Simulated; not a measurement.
Crystal: TaAs.

```
Ta As
1.0
    -1.72181    1.72181    5.86794
     1.72181   -1.72181    5.86794
     1.72181    1.72181   -5.86794
Ta As
2 2
Direct
  0.49997 0.49997 0.00000
  0.24997 0.74997 0.50000
  0.08263 0.08263 0.00000
  0.83263 0.33263 0.50000
```

The cell is a database's computed one.

Base run:

* Program: an electronic-structure code
* Functional: LDA
* Potentials or basis: built-in PAW
* Cutoff: 420 eV (not typed: the program's choice for these potentials)
* k mesh: 11 × 11 × 11
* Occupations: fermi-dirac, width 0.05 eV
* Spin: no spin polarisation
* Hubbard terms: Ta d U = 3 eV

Its results: band gap on the k mesh none (metal or under the smearing width); pressure -6.0 GPa; largest force 0.010 eV/Å.

The run is repeated on the same cell with these changes: hubbard terms from Ta d U = 3 eV to Ta d U = 6 eV. What comes out?

Band gap on the k mesh none (metal or under the smearing width); pressure -3.9 GPa; largest force 0.031 eV/Å.

Caveats: spin-orbit coupling is left out, which moves the levels of the heavy elements; U without spin polarisation on a metal has little footing; the PAW data sets come from PBE, with cores solved anew for the run's functional, which leaves a small shift of forces and pressure; the U is typed as a test and isn't derived for this compound.

Of two timed runs behind this (LDA+U band structure; inputs of 4 atoms), the shorter needed 29 s of wall time and the longer 41 s, on 2 threads of Arm Neoverse V2. Launch command: `dft run input.yaml --threads 2 --pin off --max-ram 5632MiB --backend cpu --events-out ev --progress --plain --runs-dir out`. The hosts were shared with other jobs. The program was a development build.
